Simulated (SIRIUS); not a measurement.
# Ti3AlN (Pm-3m) in SIRIUS: reference runs, part 2 of 4

SIRIUS 7.12.0.

**3. Equation of state, PBE, 13.12 Å³/atom (volume scaled by 0.94)**

File sirius.json:

```json
{
  "control": {
    "processing_unit": "cpu",
    "std_evp_solver_name": "lapack",
    "gen_evp_solver_name": "lapack",
    "verbosity": 2,
    "print_forces": false,
    "ortho_rf": true,
    "use_second_variation": true,
    "rmt_max": 3.0,
    "num_bands_to_print": 24,
    "save_wf": true
  },
  "parameters": {
    "electronic_structure_method": "full_potential_lapwlo",
    "xc_functionals": ["XC_GGA_X_PBE", "XC_GGA_C_PBE"],
    "core_relativity": "dirac",
    "valence_relativity": "iora",
    "num_fv_states": 42,
    "smearing": "fermi_dirac",
    "smearing_width": 0.0018374661,
    "pw_cutoff": 24,
    "gk_cutoff": 4.67,
    "lmax_apw": 12,
    "lmax_rho": 8,
    "lmax_pot": 8,
    "num_mag_dims": 0,
    "auto_rmt": 0,
    "ngridk": [7, 7, 7],
    "shiftk": [0, 0, 0],
    "num_dft_iter": 80,
    "energy_tol": 1e-07,
    "density_tol": 1e-05,
    "use_symmetry": true
  },
  "settings": {"tol_ne": 1e-10},
  "iterative_solver": {"type": "exact"},
  "mixer": {"type": "anderson", "beta": 0.5, "max_history": 8},
  "unit_cell": {
    "lattice_vectors": [[7.621198226, 0.0, 0.0], [0.0, 7.621198226, 0.0], [0.0, 0.0, 7.621198226]],
    "atom_types": ["Al", "N", "Ti"],
    "atom_files": {"Al": "Al.json", "N": "N.json", "Ti": "Ti.json"},
    "atoms": {"Al": [[0.0, 0.0, 0.0]], "N": [[0.5, 0.5, 0.5]], "Ti": [[0.0, 0.5, 0.5], [0.5, 0.5, 0.0], [0.5, 0.0, 0.5]]}
  }
}
```

File Al.json:

```json
{
  "name": "aluminium",
  "symbol": "Al",
  "number": 13,
  "mass": 26.9815386,
  "rmin": 1e-06,
  "rmt": 2.15,
  "nrmt": 800,
  "rinf": 20.43,
  "core": "1s",
  "valence": [
    {"basis": [{"enu": 0.15, "dme": 0, "n": 0, "auto": 0}, {"enu": 0.15, "dme": 1, "n": 0, "auto": 0}]},
    {"l": 0, "n": 1, "basis": [{"enu": 0.2073, "dme": 0, "n": 0, "auto": 0}]},
    {"l": 1, "n": 2, "basis": [{"enu": 0.25, "dme": 0, "n": 0, "auto": 0}]},
    {"l": 2, "n": 3, "basis": [{"enu": 0.25, "dme": 0, "n": 0, "auto": 0}]},
    {"l": 3, "n": 4, "basis": [{"enu": 0.25, "dme": 0, "n": 0, "auto": 0}]}
  ],
  "lo": [
    {
      "l": 0,
      "basis": [{"enu": 0.2073, "dme": 0, "n": 0, "auto": 0}, {"enu": 0.2073, "dme": 1, "n": 0, "auto": 0}]
    },
    {
      "l": 0,
      "basis": [{"enu": -3.595, "dme": 0, "n": 2, "auto": 1}, {"enu": -3.595, "dme": 1, "n": 2, "auto": 1}]
    },
    {
      "l": 0,
      "basis": [{"enu": -3.595, "dme": 1, "n": 2, "auto": 1}, {"enu": 0.2073, "dme": 0, "n": 0, "auto": 0}]
    },
    {
      "l": 0,
      "basis": [{"enu": 0.2073, "dme": 0, "n": 0, "auto": 0}, {"enu": 3.6687, "dme": 0, "n": 0, "auto": 0}]
    },
    {"l": 1, "basis": [{"enu": 0.25, "dme": 0, "n": 0, "auto": 0}, {"enu": 0.25, "dme": 1, "n": 0, "auto": 0}]},
    {
      "l": 1,
      "basis": [{"enu": -2.2097, "dme": 0, "n": 2, "auto": 1}, {"enu": -2.2097, "dme": 1, "n": 2, "auto": 1}]
    },
    {
      "l": 1,
      "basis": [{"enu": -2.2097, "dme": 1, "n": 2, "auto": 1}, {"enu": 0.25, "dme": 0, "n": 0, "auto": 0}]
    },
    {"l": 1, "basis": [{"enu": 0.25, "dme": 0, "n": 0, "auto": 0}, {"enu": 4.2305, "dme": 0, "n": 0, "auto": 0}]},
    {"l": 2, "basis": [{"enu": 0.25, "dme": 0, "n": 0, "auto": 0}, {"enu": 0.25, "dme": 1, "n": 0, "auto": 0}]},
    {"l": 2, "basis": [{"enu": 0.25, "dme": 1, "n": 0, "auto": 0}, {"enu": 0.25, "dme": 2, "n": 0, "auto": 0}]},
    {"l": 2, "basis": [{"enu": 0.25, "dme": 0, "n": 0, "auto": 0}, {"enu": 3.6248, "dme": 0, "n": 0, "auto": 0}]},
    {"l": 3, "basis": [{"enu": 0.25, "dme": 0, "n": 0, "auto": 0}, {"enu": 0.25, "dme": 1, "n": 0, "auto": 0}]}
  ],
  "free_atom": [... radial grid and density of the free atom, the start of the SCF ...]
}
```

File N.json:

```json
{
  "name": "nitrogen",
  "symbol": "N",
  "number": 7,
  "mass": 14.0067,
  "rmin": 1e-06,
  "rmt": 1.5,
  "nrmt": 800,
  "rinf": 13.03,
  "core": "1s",
  "valence": [
    {"basis": [{"enu": 0.15, "dme": 0, "n": 0, "auto": 0}, {"enu": 0.15, "dme": 1, "n": 0, "auto": 0}]},
    {"l": 0, "n": 1, "basis": [{"enu": 0.0947, "dme": 0, "n": 0, "auto": 0}]},
    {"l": 1, "n": 2, "basis": [{"enu": 0.25, "dme": 0, "n": 0, "auto": 0}]},
    {"l": 2, "n": 3, "basis": [{"enu": 0.25, "dme": 0, "n": 0, "auto": 0}]},
    {"l": 3, "n": 4, "basis": [{"enu": 0.25, "dme": 0, "n": 0, "auto": 0}]}
  ],
  "lo": [
    {
      "l": 0,
      "basis": [{"enu": 0.0947, "dme": 0, "n": 0, "auto": 0}, {"enu": 0.0947, "dme": 1, "n": 0, "auto": 0}]
    },
    {
      "l": 0,
      "basis": [{"enu": 0.0947, "dme": 1, "n": 0, "auto": 0}, {"enu": 0.0947, "dme": 2, "n": 0, "auto": 0}]
    },
    {
      "l": 0,
      "basis": [{"enu": 0.0947, "dme": 0, "n": 0, "auto": 0}, {"enu": 5.4281, "dme": 0, "n": 0, "auto": 0}]
    },
    {"l": 1, "basis": [{"enu": 0.25, "dme": 0, "n": 0, "auto": 0}, {"enu": 0.25, "dme": 1, "n": 0, "auto": 0}]},
    {"l": 1, "basis": [{"enu": 0.25, "dme": 1, "n": 0, "auto": 0}, {"enu": 0.25, "dme": 2, "n": 0, "auto": 0}]},
    {"l": 1, "basis": [{"enu": 0.25, "dme": 0, "n": 0, "auto": 0}, {"enu": 6.3833, "dme": 0, "n": 0, "auto": 0}]},
    {"l": 2, "basis": [{"enu": 0.25, "dme": 0, "n": 0, "auto": 0}, {"enu": 0.25, "dme": 1, "n": 0, "auto": 0}]},
    {"l": 2, "basis": [{"enu": 0.25, "dme": 1, "n": 0, "auto": 0}, {"enu": 0.25, "dme": 2, "n": 0, "auto": 0}]},
    {"l": 2, "basis": [{"enu": 0.25, "dme": 0, "n": 0, "auto": 0}, {"enu": 7.1833, "dme": 0, "n": 0, "auto": 0}]},
    {"l": 3, "basis": [{"enu": 0.25, "dme": 0, "n": 0, "auto": 0}, {"enu": 0.25, "dme": 1, "n": 0, "auto": 0}]}
  ],
  "free_atom": [... radial grid and density of the free atom, the start of the SCF ...]
}
```

File Ti.json:

```json
{
  "name": "titanium",
  "symbol": "Ti",
  "number": 22,
  "mass": 47.867,
  "rmin": 1e-06,
  "rmt": 2.25,
  "nrmt": 800,
  "rinf": 17.51,
  "core": "1s2s2p",
  "valence": [
    {"basis": [{"enu": 0.15, "dme": 0, "n": 0, "auto": 0}, {"enu": 0.15, "dme": 1, "n": 0, "auto": 0}]},
    {"l": 0, "n": 1, "basis": [{"enu": 0.25, "dme": 0, "n": 0, "auto": 0}]},
    {"l": 1, "n": 2, "basis": [{"enu": 0.25, "dme": 0, "n": 0, "auto": 0}]},
    {"l": 2, "n": 3, "basis": [{"enu": 0.25, "dme": 0, "n": 0, "auto": 0}]},
    {"l": 3, "n": 4, "basis": [{"enu": 0.25, "dme": 0, "n": 0, "auto": 0}]}
  ],
  "lo": [
    {"l": 0, "basis": [{"enu": 0.25, "dme": 0, "n": 0, "auto": 0}, {"enu": 0.25, "dme": 1, "n": 0, "auto": 0}]},
    {
      "l": 0,
      "basis": [{"enu": -1.8703, "dme": 0, "n": 3, "auto": 1}, {"enu": -1.8703, "dme": 1, "n": 3, "auto": 1}]
    },
    {
      "l": 0,
      "basis": [{"enu": -1.8703, "dme": 1, "n": 3, "auto": 1}, {"enu": 0.25, "dme": 0, "n": 0, "auto": 0}]
    },
    {"l": 0, "basis": [{"enu": 0.25, "dme": 0, "n": 0, "auto": 0}, {"enu": 3.4105, "dme": 0, "n": 0, "auto": 0}]},
    {"l": 1, "basis": [{"enu": 0.25, "dme": 0, "n": 0, "auto": 0}, {"enu": 0.25, "dme": 1, "n": 0, "auto": 0}]},
    {
      "l": 1,
      "basis": [{"enu": -1.0103, "dme": 0, "n": 3, "auto": 1}, {"enu": -1.0103, "dme": 1, "n": 3, "auto": 1}]
    },
    {
      "l": 1,
      "basis": [{"enu": -1.0103, "dme": 1, "n": 3, "auto": 1}, {"enu": 0.25, "dme": 0, "n": 0, "auto": 0}]
    },
    {"l": 1, "basis": [{"enu": 0.25, "dme": 0, "n": 0, "auto": 0}, {"enu": 3.8846, "dme": 0, "n": 0, "auto": 0}]},
    {"l": 2, "basis": [{"enu": 0.25, "dme": 0, "n": 0, "auto": 0}, {"enu": 0.25, "dme": 1, "n": 0, "auto": 0}]},
    {"l": 2, "basis": [{"enu": 0.25, "dme": 1, "n": 0, "auto": 0}, {"enu": 0.25, "dme": 2, "n": 0, "auto": 0}]},
    {"l": 2, "basis": [{"enu": 0.25, "dme": 0, "n": 0, "auto": 0}, {"enu": 3.3315, "dme": 0, "n": 0, "auto": 0}]},
    {"l": 3, "basis": [{"enu": 0.25, "dme": 0, "n": 0, "auto": 0}, {"enu": 0.25, "dme": 1, "n": 0, "auto": 0}]},
    {"l": 3, "basis": [{"enu": 0.25, "dme": 0, "n": 0, "auto": 0}, {"enu": 3.687, "dme": 0, "n": 0, "auto": 0}]}
  ],
  "free_atom": [... radial grid and density of the free atom, the start of the SCF ...]
}
```

File sirius_start.json:

```json
{
  "control": {
    "processing_unit": "cpu",
    "std_evp_solver_name": "lapack",
    "gen_evp_solver_name": "lapack",
    "verbosity": 1,
    "print_forces": false,
    "ortho_rf": true,
    "use_second_variation": true,
    "rmt_max": 3.0,
    "num_bands_to_print": 24,
    "save_wf": false
  },
  "parameters": {
    "electronic_structure_method": "full_potential_lapwlo",
    "xc_functionals": ["XC_LDA_X", "XC_LDA_C_PW"],
    "core_relativity": "dirac",
    "valence_relativity": "iora",
    "num_fv_states": 42,
    "smearing": "fermi_dirac",
    "smearing_width": 0.0055123983,
    "pw_cutoff": 24,
    "gk_cutoff": 3.73,
    "lmax_apw": 12,
    "lmax_rho": 8,
    "lmax_pot": 8,
    "num_mag_dims": 0,
    "auto_rmt": 0,
    "ngridk": [3, 3, 3],
    "shiftk": [0, 0, 0],
    "num_dft_iter": 30,
    "energy_tol": 0.01,
    "density_tol": 0.05,
    "use_symmetry": true
  },
  "settings": {"tol_ne": 1e-10},
  "iterative_solver": {"type": "exact"},
  "mixer": {"type": "anderson", "beta": 0.5, "max_history": 8},
  "unit_cell": {
    "lattice_vectors": [[7.621198226, 0.0, 0.0], [0.0, 7.621198226, 0.0], [0.0, 0.0, 7.621198226]],
    "atom_types": ["Al", "N", "Ti"],
    "atom_files": {"Al": "Al.json", "N": "N.json", "Ti": "Ti.json"},
    "atoms": {"Al": [[0.0, 0.0, 0.0]], "N": [[0.5, 0.5, 0.5]], "Ti": [[0.0, 0.5, 0.5], [0.5, 0.5, 0.0], [0.5, 0.0, 0.5]]}
  }
}
```

Potentials or basis: all-electron FP-LAPW, apw+lo standard.

Run with:

```bash
> OMP_NUM_THREADS=2 sirius.scf --input=sirius_start.json --output=start.json
> OMP_NUM_THREADS=2 sirius.scf --input=sirius.json --output=output.json --task=1
```

Wall time 3.9 min (2 threads of Arm Neoverse V2, shared host); peak memory 1 GiB.

It converged, with:

- Free energy: -77803.0018 eV
- Band gap on the k mesh: none (metal or under the smearing width)
- All electrons inside the program's atomic spheres: Ti 20.24; Al 11.22; N 5.75 (radii Al 2.15, N 1.5, Ti 2.25 bohr)

**4. Equation of state, PBE, 13.40 Å³/atom (volume scaled by 0.96)**

Changes to sirius.json since step 3:

```diff
@@ -39,3 +39,3 @@
   "unit_cell": {
-    "lattice_vectors": [[7.621198226, 0.0, 0.0], [0.0, 7.621198226, 0.0], [0.0, 0.0, 7.621198226]],
+    "lattice_vectors": [[7.6748704045, 0.0, 0.0], [0.0, 7.6748704045, 0.0], [0.0, 0.0, 7.6748704045]],
     "atom_types": ["Al", "N", "Ti"],
```

Al.json is that of step 3.

N.json is that of step 3.

Ti.json is that of step 3.

Changes to sirius_start.json since step 3:

```diff
@@ -39,3 +39,3 @@
   "unit_cell": {
-    "lattice_vectors": [[7.621198226, 0.0, 0.0], [0.0, 7.621198226, 0.0], [0.0, 0.0, 7.621198226]],
+    "lattice_vectors": [[7.6748704045, 0.0, 0.0], [0.0, 7.6748704045, 0.0], [0.0, 0.0, 7.6748704045]],
     "atom_types": ["Al", "N", "Ti"],
```

Run with:

```bash
> OMP_NUM_THREADS=2 sirius.scf --input=sirius_start.json --output=start.json
> OMP_NUM_THREADS=2 sirius.scf --input=sirius.json --output=output.json --task=1
```

Wall time 4 min (2 threads of Arm Neoverse V2, shared host); peak memory 1.1 GiB.

It converged, with:

```yaml
Free_energy: -77803.0947 eV
Band_gap_on_the_k_mesh: none (metal or under the smearing width)
All_electrons_inside_the_program's_atomic_spheres: Ti 20.21; Al 11.20; N 5.73 (radii Al 2.15, N 1.5, Ti 2.25 bohr)
```

**5. Equation of state, PBE, 13.68 Å³/atom (volume scaled by 0.98)**

Changes to sirius.json since step 4:

```diff
@@ -39,3 +39,3 @@
   "unit_cell": {
-    "lattice_vectors": [[7.6748704045, 0.0, 0.0], [0.0, 7.6748704045, 0.0], [0.0, 0.0, 7.6748704045]],
+    "lattice_vectors": [[7.7278022178, 0.0, 0.0], [0.0, 7.7278022178, 0.0], [0.0, 0.0, 7.7278022178]],
     "atom_types": ["Al", "N", "Ti"],
```

File Al.json:

```json
{
  "name": "aluminium",
  "symbol": "Al",
  "number": 13,
  "mass": 26.9815386,
  "rmin": 1e-06,
  "rmt": 2.15,
  "nrmt": 800,
  "rinf": 20.43,
  "core": "1s",
  "valence": [
    {"basis": [{"enu": 0.14, "dme": 0, "n": 0, "auto": 0}, {"enu": 0.14, "dme": 1, "n": 0, "auto": 0}]},
    {"l": 0, "n": 1, "basis": [{"enu": 0.1974, "dme": 0, "n": 0, "auto": 0}]},
    {"l": 1, "n": 2, "basis": [{"enu": 0.24, "dme": 0, "n": 0, "auto": 0}]},
    {"l": 2, "n": 3, "basis": [{"enu": 0.24, "dme": 0, "n": 0, "auto": 0}]},
    {"l": 3, "n": 4, "basis": [{"enu": 0.24, "dme": 0, "n": 0, "auto": 0}]}
  ],
  "lo": [
    {
      "l": 0,
      "basis": [{"enu": 0.1974, "dme": 0, "n": 0, "auto": 0}, {"enu": 0.1974, "dme": 1, "n": 0, "auto": 0}]
    },
    {
      "l": 0,
      "basis": [{"enu": -3.605, "dme": 0, "n": 2, "auto": 1}, {"enu": -3.605, "dme": 1, "n": 2, "auto": 1}]
    },
    {
      "l": 0,
      "basis": [{"enu": -3.605, "dme": 1, "n": 2, "auto": 1}, {"enu": 0.1974, "dme": 0, "n": 0, "auto": 0}]
    },
    {
      "l": 0,
      "basis": [{"enu": 0.1974, "dme": 0, "n": 0, "auto": 0}, {"enu": 3.6587, "dme": 0, "n": 0, "auto": 0}]
    },
    {"l": 1, "basis": [{"enu": 0.24, "dme": 0, "n": 0, "auto": 0}, {"enu": 0.24, "dme": 1, "n": 0, "auto": 0}]},
    {
      "l": 1,
      "basis": [{"enu": -2.2197, "dme": 0, "n": 2, "auto": 1}, {"enu": -2.2197, "dme": 1, "n": 2, "auto": 1}]
    },
    {
      "l": 1,
      "basis": [{"enu": -2.2197, "dme": 1, "n": 2, "auto": 1}, {"enu": 0.24, "dme": 0, "n": 0, "auto": 0}]
    },
    {"l": 1, "basis": [{"enu": 0.24, "dme": 0, "n": 0, "auto": 0}, {"enu": 4.2205, "dme": 0, "n": 0, "auto": 0}]},
    {"l": 2, "basis": [{"enu": 0.24, "dme": 0, "n": 0, "auto": 0}, {"enu": 0.24, "dme": 1, "n": 0, "auto": 0}]},
    {"l": 2, "basis": [{"enu": 0.24, "dme": 1, "n": 0, "auto": 0}, {"enu": 0.24, "dme": 2, "n": 0, "auto": 0}]},
    {"l": 2, "basis": [{"enu": 0.24, "dme": 0, "n": 0, "auto": 0}, {"enu": 3.6148, "dme": 0, "n": 0, "auto": 0}]},
    {"l": 3, "basis": [{"enu": 0.24, "dme": 0, "n": 0, "auto": 0}, {"enu": 0.24, "dme": 1, "n": 0, "auto": 0}]}
  ],
  "free_atom": [... radial grid and density of the free atom, the start of the SCF ...]
}
```

File N.json:

```json
{
  "name": "nitrogen",
  "symbol": "N",
  "number": 7,
  "mass": 14.0067,
  "rmin": 1e-06,
  "rmt": 1.5,
  "nrmt": 800,
  "rinf": 13.03,
  "core": "1s",
  "valence": [
    {"basis": [{"enu": 0.14, "dme": 0, "n": 0, "auto": 0}, {"enu": 0.14, "dme": 1, "n": 0, "auto": 0}]},
    {"l": 0, "n": 1, "basis": [{"enu": 0.0848, "dme": 0, "n": 0, "auto": 0}]},
    {"l": 1, "n": 2, "basis": [{"enu": 0.24, "dme": 0, "n": 0, "auto": 0}]},
    {"l": 2, "n": 3, "basis": [{"enu": 0.24, "dme": 0, "n": 0, "auto": 0}]},
    {"l": 3, "n": 4, "basis": [{"enu": 0.24, "dme": 0, "n": 0, "auto": 0}]}
  ],
  "lo": [
    {
      "l": 0,
      "basis": [{"enu": 0.0848, "dme": 0, "n": 0, "auto": 0}, {"enu": 0.0848, "dme": 1, "n": 0, "auto": 0}]
    },
    {
      "l": 0,
      "basis": [{"enu": 0.0848, "dme": 1, "n": 0, "auto": 0}, {"enu": 0.0848, "dme": 2, "n": 0, "auto": 0}]
    },
    {
      "l": 0,
      "basis": [{"enu": 0.0848, "dme": 0, "n": 0, "auto": 0}, {"enu": 5.4181, "dme": 0, "n": 0, "auto": 0}]
    },
    {"l": 1, "basis": [{"enu": 0.24, "dme": 0, "n": 0, "auto": 0}, {"enu": 0.24, "dme": 1, "n": 0, "auto": 0}]},
    {"l": 1, "basis": [{"enu": 0.24, "dme": 1, "n": 0, "auto": 0}, {"enu": 0.24, "dme": 2, "n": 0, "auto": 0}]},
    {"l": 1, "basis": [{"enu": 0.24, "dme": 0, "n": 0, "auto": 0}, {"enu": 6.3733, "dme": 0, "n": 0, "auto": 0}]},
    {"l": 2, "basis": [{"enu": 0.24, "dme": 0, "n": 0, "auto": 0}, {"enu": 0.24, "dme": 1, "n": 0, "auto": 0}]},
    {"l": 2, "basis": [{"enu": 0.24, "dme": 1, "n": 0, "auto": 0}, {"enu": 0.24, "dme": 2, "n": 0, "auto": 0}]},
    {"l": 2, "basis": [{"enu": 0.24, "dme": 0, "n": 0, "auto": 0}, {"enu": 7.1733, "dme": 0, "n": 0, "auto": 0}]},
    {"l": 3, "basis": [{"enu": 0.24, "dme": 0, "n": 0, "auto": 0}, {"enu": 0.24, "dme": 1, "n": 0, "auto": 0}]}
  ],
  "free_atom": [... radial grid and density of the free atom, the start of the SCF ...]
}
```

File Ti.json:

```json
{
  "name": "titanium",
  "symbol": "Ti",
  "number": 22,
  "mass": 47.867,
  "rmin": 1e-06,
  "rmt": 2.25,
  "nrmt": 800,
  "rinf": 17.51,
  "core": "1s2s2p",
  "valence": [
    {"basis": [{"enu": 0.14, "dme": 0, "n": 0, "auto": 0}, {"enu": 0.14, "dme": 1, "n": 0, "auto": 0}]},
    {"l": 0, "n": 1, "basis": [{"enu": 0.24, "dme": 0, "n": 0, "auto": 0}]},
    {"l": 1, "n": 2, "basis": [{"enu": 0.24, "dme": 0, "n": 0, "auto": 0}]},
    {"l": 2, "n": 3, "basis": [{"enu": 0.24, "dme": 0, "n": 0, "auto": 0}]},
    {"l": 3, "n": 4, "basis": [{"enu": 0.24, "dme": 0, "n": 0, "auto": 0}]}
  ],
  "lo": [
    {"l": 0, "basis": [{"enu": 0.24, "dme": 0, "n": 0, "auto": 0}, {"enu": 0.24, "dme": 1, "n": 0, "auto": 0}]},
    {
      "l": 0,
      "basis": [{"enu": -1.8803, "dme": 0, "n": 3, "auto": 1}, {"enu": -1.8803, "dme": 1, "n": 3, "auto": 1}]
    },
    {
      "l": 0,
      "basis": [{"enu": -1.8803, "dme": 1, "n": 3, "auto": 1}, {"enu": 0.24, "dme": 0, "n": 0, "auto": 0}]
    },
    {"l": 0, "basis": [{"enu": 0.24, "dme": 0, "n": 0, "auto": 0}, {"enu": 3.4005, "dme": 0, "n": 0, "auto": 0}]},
    {"l": 1, "basis": [{"enu": 0.24, "dme": 0, "n": 0, "auto": 0}, {"enu": 0.24, "dme": 1, "n": 0, "auto": 0}]},
    {
      "l": 1,
      "basis": [{"enu": -1.0203, "dme": 0, "n": 3, "auto": 1}, {"enu": -1.0203, "dme": 1, "n": 3, "auto": 1}]
    },
    {
      "l": 1,
      "basis": [{"enu": -1.0203, "dme": 1, "n": 3, "auto": 1}, {"enu": 0.24, "dme": 0, "n": 0, "auto": 0}]
    },
    {"l": 1, "basis": [{"enu": 0.24, "dme": 0, "n": 0, "auto": 0}, {"enu": 3.8746, "dme": 0, "n": 0, "auto": 0}]},
    {"l": 2, "basis": [{"enu": 0.24, "dme": 0, "n": 0, "auto": 0}, {"enu": 0.24, "dme": 1, "n": 0, "auto": 0}]},
    {"l": 2, "basis": [{"enu": 0.24, "dme": 1, "n": 0, "auto": 0}, {"enu": 0.24, "dme": 2, "n": 0, "auto": 0}]},
    {"l": 2, "basis": [{"enu": 0.24, "dme": 0, "n": 0, "auto": 0}, {"enu": 3.3215, "dme": 0, "n": 0, "auto": 0}]},
    {"l": 3, "basis": [{"enu": 0.24, "dme": 0, "n": 0, "auto": 0}, {"enu": 0.24, "dme": 1, "n": 0, "auto": 0}]},
    {"l": 3, "basis": [{"enu": 0.24, "dme": 0, "n": 0, "auto": 0}, {"enu": 3.677, "dme": 0, "n": 0, "auto": 0}]}
  ],
  "free_atom": [... radial grid and density of the free atom, the start of the SCF ...]
}
```

Changes to sirius_start.json since step 4:

```diff
@@ -39,3 +39,3 @@
   "unit_cell": {
-    "lattice_vectors": [[7.6748704045, 0.0, 0.0], [0.0, 7.6748704045, 0.0], [0.0, 0.0, 7.6748704045]],
+    "lattice_vectors": [[7.7278022178, 0.0, 0.0], [0.0, 7.7278022178, 0.0], [0.0, 0.0, 7.7278022178]],
     "atom_types": ["Al", "N", "Ti"],
```

Run with:

```bash
> OMP_NUM_THREADS=2 sirius.scf --input=sirius_start.json --output=start.json
> OMP_NUM_THREADS=2 sirius.scf --input=sirius.json --output=output.json --task=1
```

Wall time 4.1 min (2 threads of Arm Neoverse V2, shared host); peak memory 1.1 GiB.

Results (log left out):

* Free energy: -77803.1519 eV
* Band gap on the k mesh: none (metal or under the smearing width)
* All electrons inside the program's atomic spheres: Ti 20.18; Al 11.19; N 5.72 (radii Al 2.15, N 1.5, Ti 2.25 bohr)

[end of part 2 of 4]
